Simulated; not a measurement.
Runs of the program on Sb2Ru. It takes space group Pnnm (No. 58, orthorhombic). The conventional cell has a = 5.951 Å, b = 6.674 Å, c = 3.179 Å, α = 90.00°, β = 90.00°, γ = 90.00°. Around Sb (site symmetry m) lie 3 Ru at 2.63 to 2.65 Å and 1 Sb at 2.86 Å. Ru (site symmetry 2/m) is surrounded by 6 Sb at 2.63 to 2.65 Å.

```csv
level,U,hubbard projectors,double counting,gap on the mesh (eV),pressure (GPa),largest force (eV/Å)
PBEsol+U,Ru d U = 4 eV,ortho-atomic (the default),fll (the default),0.10,-1.1,0.11
PBEsol+U,Ru d U = 6 eV,ortho-atomic (the default),fll (the default),0.09,-1.2,0.13
PBEsol,-,-,-,0.13,-0.2,(b)
PBEsol+U,Ru d U = 2 eV,ortho-atomic (the default),fll (the default),0.14,-0.8,0.12
PBEsol+U,Ru d U = 8 eV,ortho-atomic (the default),fll (the default),0.12,-0.9,(a)
PBEsol+U,Ru d U = 5 eV,ortho-atomic (the default),fll (the default),0.09,-1.1,0.11
PBEsol+U,Ru d U = 3 eV,ortho-atomic (the default),fll (the default),0.12,-0.9,0.11
PBEsol+U,Ru d U = 1 eV,ortho-atomic (the default),fll (the default),0.14,-0.5,0.14
```

Alike in all rows: task projected density of states; potentials or basis built-in PAW; no spin polarisation; cell as given; k mesh 5 × 4 × 8; cutoff (eV) 420; smearing fermi-dirac 0.05 eV.

Q: Fill in the values left out.

A: (a) 0.18; (b) 0.17.

Caveats: odd divisions of the mesh miss points on the zone boundary, where band edges often lie, so the gap on the mesh can be too wide; spin-orbit coupling is left out, which moves the levels of the heavy elements; the PAW data sets come from PBE, with cores solved anew for the run's functional, which leaves a small shift of forces and pressure; the U is typed as a test and isn't derived for this compound (some runs).

A k mesh can miss the band edges, and the runs leave out spin-orbit coupling on Ru, Sb.

Time and hardware: 8 timed runs behind this (inputs of 6 atoms) took 39 to 45 s of wall time each (median 43 s), on 2 threads of Arm Neoverse V2. Launch command: `dft run input.yaml --threads 2 --pin off --max-ram 5632MiB --backend cpu --events-out ev --progress --plain --runs-dir out`. The hosts were shared with other jobs. The program was a development build.
